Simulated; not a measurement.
# TiRh (P4/mmm): a series of runs

Runs on TiRh. Level: LDA. Tasks: single point, equation of state.

Everything below comes from runs of the program. Logs are shortened: lines on timing, memory, paths and dates and some standing lists are left out, and cuts for length are marked.

### Step 1. The crystal as given

The structure is tetragonal, space group P4/mmm (No. 123). Conventional cell: a = 2.988 Å, b = 2.988 Å, c = 3.350 Å, α = 90.00°, β = 90.00°, γ = 90.00°. Around Rh (site symmetry 4/mmm) lie 8 Ti at 2.70 Å and 4 Rh at 2.99 Å. Ti (site symmetry 4/mmm) has 8 Rh at 2.70 Å and 4 Ti at 2.99 Å as nearest neighbours.

### Step 2. Single point, LDA, 14.06 Å³/atom (volume scaled by 0.94)

input.yaml reads:

```yaml
crystal:
  lattice:
    - [2.9270032928, 0.0, 0.0]
    - [0.0, 2.9270032928, 0.0]
    - [0.0, 0.0, 3.2816134642]
  atoms:
    - { symbol: Rh, position: [0.0, 0.0, 0.0] }
    - { symbol: Ti, position: [0.5, 0.5, 0.5] }
hamiltonian:
  xc: lda
  pseudopotentials: { kind: paw }
kpoints:
  mp_grid: { grid: [9, 9, 8] }
scf:
  occupations: { method: fermi_dirac, width: 0.05 }
output:
  forces: true
  stress: true
  eigenvalues: true
  write_density: true
  write_potential: true
  elf: true
  volumetric_format: npy
```

Potentials or basis: built-in PAW.

Started as:

```console
$ dft run input.yaml --threads 2 --pin off --max-ram 5632MiB --backend cpu --events-out ev --progress --plain --runs-dir out
```

Log:

```text
Warning: RAYON_NUM_THREADS=2 ignored (pool sized by the plan → 2); use --threads N
Engine: dft, x86_64-unknown-linux-gnu
Pseudopotentials: kind: paw
Pseudopotential: Rh, paw, valence charge 17, recommended cutoff 420 eV (normal), Rh.paw
Pseudopotential: Ti, paw, valence charge 12, recommended cutoff 420 eV (normal), Ti.paw
Functional definition: SPW92
  exchange = slater_x
  correlation = pw_c
Crystal: 2 atoms, lattice volume = 28.115 Å³
Basis set: ecut = 420 eV, 543 PW (Γ)
Bands: 19, of which v1, the nominal top of the filled ones, is band 15 counted from 1 (14 counted from 0)
Symmetry: 16 space group operations
Space group: P4/mmm (ITA 123), of the structure as read, at distance tolerance 3.0e-5 Å
k-points: 75 of 648
Non-local potential: Rh, projectors of the file, l = 0: 3, l = 1: 2, l = 2: 2, l = 3: 1
Non-local potential: Ti, projectors of the file, l = 0: 3, l = 1: 2, l = 2: 3, l = 3: 1
PAW form: soft (Blöchl's): semilocal exchange-correlation on the pseudo side does not see the compensation charge
PAW frozen core: Rh, regenerated for the run's functional, and the local potential with it (the file was generated under x = pbe(κ = 0.804, μ = 0.2195149727645171), c = pbe(β = 0.06672455060314922))
PAW frozen core: Ti, regenerated for the run's functional, and the local potential with it (the file was generated under x = pbe(κ = 0.804, μ = 0.2195149727645171), c = pbe(β = 0.06672455060314922))
PAW one-centre angular grid: Rh, 590 points (default); XC on 64 Gauss nodes
PAW one-centre angular grid: Ti, 590 points (default); XC on 64 Gauss nodes
Initial density: superposition of atomic densities (neutral atoms: chi_scale 0, normalization atom), corrected by the library's trained network
Initial wavefunctions: pseudopotential atomic-orbital guess
Functional: x = slater, c = lda
SCF iter   1: F=—  HF=-8730.484431 eV  |F-HF|=—  |Δ(HF+E_count)|=         —  Δρ=1.34e-2  dr2=5.96e-2  ethr=1.77e-3  ⟨swp⟩=4.2  Hψ=5615  notcnv=0
preconditioner: auto → none  [metal: Δε(μ)=0.018 eV  Ē_g=4.941 eV  σ=0.050 eV  W_gap=0.09  n_scr=6 (ndim 8)  ℏωp=25.3 eV  f_vac=0.000  D(μ)=2.51/eV (n_scr^D=28)  sad-step TF]
SCF iter   2: F=—  HF=-8730.479677 eV  |F-HF|=—  |Δ(HF+E_count)|=   4.75e-3  Δρ=8.06e-3  dr2=2.63e-2  ethr=2.05e-4  ⟨swp⟩=2.0  Hψ=2305  notcnv=0
SCF iter   3: F=—  HF=-8730.476644 eV  |F-HF|=—  |Δ(HF+E_count)|=   3.03e-3  Δρ=1.72e-3  dr2=1.33e-3  ethr=9.08e-5  ⟨swp⟩=1.0  Hψ=1428  notcnv=0
SCF iter   4: F=—  HF=-8730.476526 eV  |F-HF|=—  |Δ(HF+E_count)|=   1.18e-4  Δρ=3.56e-4  dr2=2.20e-5  ethr=4.60e-6  ⟨swp⟩=1.8  Hψ=1609  notcnv=0
SCF iter   5: F=—  HF=-8730.476528 eV  |F-HF|=—  |Δ(HF+E_count)|=   1.72e-6  Δρ=6.04e-5  dr2=5.22e-7  ethr=7.60e-8  ⟨swp⟩=2.1  Hψ=1960  notcnv=0
SCF iter   6: F=-8730.476528 eV  HF=-8730.476528 eV  |F-HF|=1.01e-8  |Δ(HF+E_count)|=   1.46e-8  Δρ=9.49e-6  dr2=1.40e-8  ethr=3.45e-10  ⟨swp⟩=8.8  Hψ=9238  notcnv=0
SCF 1 converged in 6 iterations: F = -8730.476528 eV  dr2 = 1.40e-8
SCF converged after 6 iterations
Free energy (F): -8730.476528 eV
Harris-Foulkes:  -8730.476528 eV  (|F-HF|=1.01e-8)
Internal energy: -8730.456397 eV  (E = F + TS)
E sigma→0 (E₀):  -8730.466462 eV
Entropy (-TS):   -0.020131 eV (-10.065 meV/atom)
Fermi energy:    19.540583 eV
--- Per-component energies (eV) ---
  E_band       = -228.222929
  E_kinetic    = 849.827180
  E_local      = -2374.692278  (includes V_loc(G=0)·N_el)
  E_nonlocal   = 371.407852
  E_hartree    = 886.750124
  E_xc         = -319.434596
  E_vxc        = -402.627654  (∫ρ·V_xc dr)
  E_paw        = -4462.750800  (= ΣΔE_a)
  E_vpaw       = -445.641335  (= ΣTr[D̂ρ^β])
  E_aug_tail   = 0.000829  (compensation charges beyond the density's cutoff)
  E_ewald      = -3682.513140
  E_core_change = 0.948433  (= ΣΔE_core)
  E_smearing   = -0.020131  (= −TS)
  E_closure    = 0.000000  (closes the sum)
  Σ components = -8730.476528   (vs F -8730.476528, Δ=0.00e0)
--- Forces (eV/Å), atoms counted from 1 ---
  atom   1  Rh     0.00000000     0.00000000     0.00000000
  atom   2  Ti     0.00000000     0.00000000     0.00000000
  max |Σ_I F_I| component: 1.58e-29 eV/Å
--- Stress (GPa, compression-positive) ---
       -0.895608       0.000000       0.000000
        0.000000      -0.895608       0.000000
        0.000000       0.000000       2.420608
  P = ⅓ Tr σ = 0.2098 GPa (2.098 kbar)
--- Band table (eV; the first three rows and the last of 75) ---
  k-point 0: bands = ["-59.2901", "-37.2127", "-27.2381", "-27.1944", "-27.1944", "-13.7176", "-13.5976", "-13.5976", "11.8538", "13.9070", "14.0310", "16.9241", "16.9241", "17.6679", "19.8676", "20.8588", "22.2799", "22.4118", "22.4118"]
  k-point 1: bands = ["-59.2897", "-37.2122", "-27.2427", "-27.1935", "-27.1935", "-13.7401", "-13.5985", "-13.5985", "12.1281", "14.0822", "14.1426", "16.9457", "16.9457", "17.7262", "19.6409", "20.8153", "22.0403", "22.0403", "22.1820"]
  k-point 2: bands = ["-59.2886", "-37.2111", "-27.2537", "-27.1913", "-27.1913", "-13.7942", "-13.6005", "-13.6005", "12.8799", "14.4487", "14.5522", "17.0112", "17.0112", "17.8771", "19.0679", "20.5793", "21.2720", "21.2720", "21.9364"]
  k-point 74: bands = ["-59.2624", "-37.1253", "-27.3368", "-27.3362", "-27.2494", "-13.9105", "-13.9089", "-13.7891", "15.0651", "15.4142", "15.4921", "17.4329", "17.6106", "17.7201", "18.4922", "19.3509", "21.8932", "22.4604", "27.7541"]
```

Run time: 5.2 s. Hardware: 2 threads of Intel Xeon at 2.50GHz (Skylake/Cascade Lake), shared host; peak memory 0.36 GiB.

Results:

- Free energy: -8730.4765 eV
- Pressure: 0.2 GPa
- Band gap on the k mesh: none (metal or under the smearing width)

Caveat: the PAW data sets come from PBE, with cores solved anew for the run's functional, which leaves a small shift of forces and pressure.

### Step 3. Single point, LDA, 14.36 Å³/atom (volume scaled by 0.96)

input.yaml reads:

```yaml
crystal:
  lattice:
    - [2.9476166712, 0.0, 0.0]
    - [0.0, 2.9476166712, 0.0]
    - [0.0, 0.0, 3.3047241796]
  atoms:
    - { symbol: Rh, position: [0.0, 0.0, 0.0] }
    - { symbol: Ti, position: [0.5, 0.5, 0.5] }
hamiltonian:
  xc: lda
  pseudopotentials: { kind: paw }
kpoints:
  mp_grid: { grid: [9, 9, 8] }
scf:
  occupations: { method: fermi_dirac, width: 0.05 }
output:
  forces: true
  stress: true
  eigenvalues: true
```

Potentials or basis: built-in PAW.

Started as:

```console
$ dft run input.yaml --threads 2 --pin off --max-ram 5632MiB --backend cpu --events-out ev --progress --plain --runs-dir out
```

It took 4.6 s on 2 threads of Intel Xeon at 2.50GHz (Skylake/Cascade Lake), shared host; peak memory 0.35 GiB.

Results (log left out):

| Item | Value |
| --- | --- |
| Free energy | -8730.4687 eV |
| Pressure | -4.3 GPa |
| Band gap on the k mesh | none (metal or under the smearing width) |

Caveat: the PAW data sets come from PBE, with cores solved anew for the run's functional, which leaves a small shift of forces and pressure.

### Step 4. Single point, LDA, 14.66 Å³/atom (volume scaled by 0.98)

Edit input.yaml of step 3 so:

```diff
@@ -2,5 +2,5 @@
   lattice:
-    - [2.9476166712, 0.0, 0.0]
-    - [0.0, 2.9476166712, 0.0]
-    - [0.0, 0.0, 3.3047241796]
+    - [2.9679457045, 0.0, 0.0]
+    - [0.0, 2.9679457045, 0.0]
+    - [0.0, 0.0, 3.3275161011]
   atoms:
```

Started as:

```console
$ dft run input.yaml --threads 2 --pin off --max-ram 5632MiB --backend cpu --events-out ev --progress --plain --runs-dir out
```

Run time: 4.6 s. Hardware: 2 threads of Intel Xeon at 2.50GHz (Skylake/Cascade Lake), shared host; peak memory 0.35 GiB.

Results (log left out):

```yaml
Free_energy: -8730.4449 eV
Pressure: -8.3 GPa
Band_gap_on_the_k_mesh: none (metal or under the smearing width)
```

Caveat: the PAW data sets come from PBE, with cores solved anew for the run's functional, which leaves a small shift of forces and pressure.

### Step 5. Single point, LDA, 14.95 Å³/atom

Edit input.yaml of step 4 so:

```diff
@@ -2,5 +2,5 @@
   lattice:
-    - [2.9679457045, 0.0, 0.0]
-    - [0.0, 2.9679457045, 0.0]
-    - [0.0, 0.0, 3.3275161011]
+    - [2.988, 0.0, 0.0]
+    - [0.0, 2.988, 0.0]
+    - [0.0, 0.0, 3.35]
   atoms:
@@ -19 +19,5 @@
   eigenvalues: true
+  write_density: true
+  write_potential: true
+  elf: true
+  volumetric_format: npy
```

Started as:

```console
$ dft run input.yaml --threads 2 --pin off --max-ram 5632MiB --backend cpu --events-out ev --progress --plain --runs-dir out
```

It took 6 s on 2 threads of Intel Xeon at 2.50GHz (Skylake/Cascade Lake), shared host; peak memory 0.36 GiB.

Results (log left out):

```yaml
Free_energy: -8730.4069 eV
Pressure: -11.9 GPa
Band_gap_on_the_k_mesh: none (metal or under the smearing width)
```

Caveat: the PAW data sets come from PBE, with cores solved anew for the run's functional, which leaves a small shift of forces and pressure.

### Step 6. Single point, LDA, 15.25 Å³/atom (volume scaled by 1.02)

Edit input.yaml of step 5 so:

```diff
@@ -2,5 +2,5 @@
   lattice:
-    - [2.988, 0.0, 0.0]
-    - [0.0, 2.988, 0.0]
-    - [0.0, 0.0, 3.35]
+    - [3.0077886562, 0.0, 0.0]
+    - [0.0, 3.0077886562, 0.0]
+    - [0.0, 0.0, 3.372186077]
   atoms:
```

Potentials or basis: built-in PAW.

Started as:

```console
$ dft run input.yaml --threads 2 --pin off --max-ram 5632MiB --backend cpu --events-out ev --progress --plain --runs-dir out
```

It took 6.3 s on 2 threads of Intel Xeon at 2.50GHz (Skylake/Cascade Lake), shared host; peak memory 0.36 GiB.

Results (log left out):

- Free energy: -8730.3563 eV
- Pressure: -15.1 GPa
- Band gap on the k mesh: none (metal or under the smearing width)

Caveat: the PAW data sets come from PBE, with cores solved anew for the run's functional, which leaves a small shift of forces and pressure.

### Step 7. Single point, LDA, 15.55 Å³/atom (volume scaled by 1.04)

input.yaml reads:

```yaml
crystal:
  lattice:
    - [3.0273202986, 0.0, 0.0]
    - [0.0, 3.0273202986, 0.0]
    - [0.0, 0.0, 3.3940840028]
  atoms:
    - { symbol: Rh, position: [0.0, 0.0, 0.0] }
    - { symbol: Ti, position: [0.5, 0.5, 0.5] }
hamiltonian:
  xc: lda
  pseudopotentials: { kind: paw }
kpoints:
  mp_grid: { grid: [9, 9, 8] }
scf:
  occupations: { method: fermi_dirac, width: 0.05 }
output:
  forces: true
  stress: true
  eigenvalues: true
```

Started as:

```console
$ dft run input.yaml --threads 2 --pin off --max-ram 5632MiB --backend cpu --events-out ev --progress --plain --runs-dir out
```

Run time: 5.6 s. Hardware: 2 threads of Intel Xeon at 2.50GHz (Skylake/Cascade Lake), shared host; peak memory 0.36 GiB.

The run converged. Its results:

```yaml
Free_energy: -8730.2943 eV
Pressure: -18.0 GPa
Band_gap_on_the_k_mesh: none (metal or under the smearing width)
```

Caveat: the PAW data sets come from PBE, with cores solved anew for the run's functional, which leaves a small shift of forces and pressure.

### Step 8. Single point, LDA, 15.85 Å³/atom (volume scaled by 1.06)

Edit input.yaml of step 7 so:

```diff
@@ -2,5 +2,5 @@
   lattice:
-    - [3.0273202986, 0.0, 0.0]
-    - [0.0, 3.0273202986, 0.0]
-    - [0.0, 0.0, 3.3940840028]
+    - [3.0466031134, 0.0, 0.0]
+    - [0.0, 3.0466031134, 0.0]
+    - [0.0, 0.0, 3.4157029551]
   atoms:
```

Started as:

```console
$ dft run input.yaml --threads 2 --pin off --max-ram 5632MiB --backend cpu --events-out ev --progress --plain --runs-dir out
```

Run time: 5.5 s. Hardware: 2 threads of Intel Xeon at 2.50GHz (Skylake/Cascade Lake), shared host; peak memory 0.36 GiB.

The run converged. Its results:

```
Free energy            : -8730.2223 eV
Pressure               : -20.5 GPa
Band gap on the k mesh : none (metal or under the smearing width)
```

Caveat: the PAW data sets come from PBE, with cores solved anew for the run's functional, which leaves a small shift of forces and pressure.

### Step 9. Equation of state, LDA

Potentials or basis: built-in PAW.

This step only gathers the single runs of the series.

Results:

* Equilibrium volume: 14.07 Å³/atom (rough: see the caveat)
* Bulk modulus at fixed shape and positions: 225 GPa (rough)

Energy against volume, from the lowest point:
```csv
volume (Å³/atom),energy (meV/atom)
14.057,0.00
14.356,3.91
14.656,15.80
14.955,34.80
15.254,60.13
15.553,91.11
15.852,127.10
```

Caveat: the minimum lies near or beyond the end of the volumes run; the cell was scaled at fixed shape and fractional positions, which overstates the stiffness of a crystal with free parameters, most of all of layers and chains.
